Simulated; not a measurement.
A plane-wave DFT run (scalar-relativistic PAW potentials unless the input names others): input and command.

```yaml
crystal:
  lattice:
    - [0.0, 2.0920503856, 2.0920503856]
    - [2.0920503856, 0.0, 2.0920503856]
    - [2.0920503856, 2.0920503856, 0.0]
  atoms:
    - { symbol: Mg, position: [0.0, 0.0, 0.0] }
    - { symbol: O, position: [0.5, 0.5, 0.5] }
basis:
  ecutwfc: 420
kpoints:
  mp_grid: { grid: [10, 10, 10] }
hamiltonian:
  xc: lda
scf:
  occupations: { method: fixed }
  convergence: { dr2_threshold: 0.0 }
  max_iter: 60
output:
  forces: true
  eigenvalues: true
  stress: true
```

```bash
dft run input.yaml --threads 1 --pin off --max-ram 3072MiB --backend cpu --events-out ev --progress --plain --runs-dir out
```

Question: What will the program do with this input?

Answer: The program refuses it, because of an SCF threshold below what rounding errors let most runs reach (scf.convergence.dr2_threshold: not typed → 0.0). Without that key it is accepted.

Abridged log:
```
Error: invalid value for `scf.convergence.dr2_threshold`: must be finite and > 0; got 0 eV
```